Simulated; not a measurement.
# BaAg2GeS4: a relaxation

Aim: relax the cell and atoms of BaAg2GeS4.

Method: DFT PBE, scalar-relativistic, plane waves, PAW.

## Step 1: The starting structure

The structure is tetragonal, space group I-42m (No. 121). Conventional cell: a = 6.828 Å, b = 6.828 Å, c = 8.017 Å, α = 90.00°, β = 90.00°, γ = 90.00°. Around Ba (site symmetry -42m) lie 8 S at 3.26 to 3.30 Å. Ag (site symmetry -4) has 4 S at 2.60 Å as nearest neighbours. Ge (site symmetry -42m) is surrounded by 4 S at 2.21 Å. S (site symmetry m) is surrounded by 1 Ge at 2.21 Å and 2 Ag at 2.60 Å.

Coordinates:

```cif
data_structure
_symmetry_space_group_name_H-M 'P 1'
_symmetry_Int_Tables_number 1
_cell_length_a 6.2753
_cell_length_b 6.2753
_cell_length_c 6.2753
_cell_angle_alpha 114.082
_cell_angle_beta 114.082
_cell_angle_gamma 100.598
_cell_volume 186.88
loop_
_atom_site_label
_atom_site_type_symbol
_atom_site_fract_x
_atom_site_fract_y
_atom_site_fract_z
_atom_site_occupancy
Ba1 Ba 0.00000 0.00000 0.00000 1
Ag1 Ag 0.75000 0.25000 0.50000 1
Ag2 Ag 0.25000 0.75000 0.50000 1
Ge1 Ge 0.50000 0.50000 0.00000 1
S1 S 0.53230 0.53230 0.37660 1
S2 S 0.46770 0.84430 0.00000 1
S3 S 0.15570 0.15570 0.62340 1
S4 S 0.84430 0.46770 0.00000 1
```

The structure comes from the Crystallography Open Database.

## Step 2: A first look at the start

File input.yaml:

```yaml
crystal:
  lattice:
    - [-3.414, 3.414, 4.0085]
    - [3.414, -3.414, 4.0085]
    - [3.414, 3.414, -4.0085]
  atoms:
    - { symbol: Ba, position: [0.0, 0.0, 0.0] }
    - { symbol: Ag, position: [0.75, 0.25, 0.5] }
    - { symbol: Ag, position: [0.25, 0.75, 0.5] }
    - { symbol: Ge, position: [0.5, 0.5, 0.0] }
    - { symbol: S, position: [0.5323, 0.5323, 0.3766] }
    - { symbol: S, position: [0.4677, 0.8443, 0.0] }
    - { symbol: S, position: [0.1557, 0.1557, 0.6234] }
    - { symbol: S, position: [0.8443, 0.4677, 0.0] }
basis:
  ecutwfc: 420
kpoints:
  mp_grid: { grid: [4, 4, 4] }
hamiltonian:
  xc: pbe
scf:
  occupations: { method: gaussian, width: 0.1 }
output:
  forces: true
  stress: true
  eigenvalues: true
```

The run is started by

```console
$ dft run input.yaml --threads 4 --pin off --max-ram 9216MiB --backend cpu --events-out ev --progress --plain --runs-dir out
```

What it wrote (excerpt; [...] marks lines left out):

```text
Warning: RAYON_NUM_THREADS=4 ignored (pool sized by the plan → 4); use --threads N
[...]
Pseudopotentials: kind: paw
Pseudopotential: Ba, paw, valence charge 10, recommended cutoff 420 eV (normal), Ba.paw
Pseudopotential: Ag, paw, valence charge 19, recommended cutoff 420 eV (normal), Ag.paw
Pseudopotential: Ge, paw, valence charge 14, recommended cutoff 420 eV (normal), Ge.paw
Pseudopotential: S, paw, valence charge 6, recommended cutoff 420 eV (normal), S.paw
Functional definition: PBE
[...]
Crystal: 8 atoms, lattice volume = 186.883 Å³
Basis set: ecut = 420 eV, 3657 PW (Γ), exchange–correlation on 90×90×90 points (8 copies of the dense FFT grid, shifted against one another)
[...]
Entropy (-TS):   -0.000000 eV (-0.000 meV/atom)
Fermi energy:    8.935438 eV
[...]
--- Forces (eV/Å), atoms counted from 1 ---
  atom   1  Ba    -0.00000000     0.00000000     0.00000000
  atom   2  Ag    -0.00000000    -0.00000000     0.00000000
  atom   3  Ag    -0.00000000     0.00000000     0.00000000
  atom   4  Ge     0.00000000    -0.00000000     0.00000000
  atom   5  S      0.24895099     0.24895099    -0.23367411
  atom   6  S      0.24895099    -0.24895099     0.23367411
  atom   7  S     -0.24895099    -0.24895099    -0.23367411
  atom   8  S     -0.24895099     0.24895099     0.23367411
[...]
--- Stress (GPa, compression-positive) ---
        2.100209       0.000000       0.000000
       -0.000000       2.100209      -0.000000
        0.000000      -0.000000       2.467866
  P = ⅓ Tr σ = 2.2228 GPa (22.228 kbar)
--- Band table (eV; the first three rows and the last of 13) ---
[...]
```


The probe gives pressure 2.2 GPa, largest force 0.42 eV/Å, gap on this mesh 0.59 eV. By this gap the next run takes a mesh of 8×8×8 and a smearing of 0.02 eV.

(Continued in part 2 of 3.)

Cost: 3 timed runs behind this (inputs of 8 atoms) needed 3.9 s to 2.4 min of wall time each, on 4 threads of Intel Xeon Platinum 8375C (Ice Lake) or Intel Xeon Platinum 8488C (Sapphire Rapids). Among them: PBE single point, 3.9 s; PBE cell relaxation, 60 s. The times give a sense of scale, and aren't a controlled comparison. The hosts were shared with other jobs. The program was a development build.
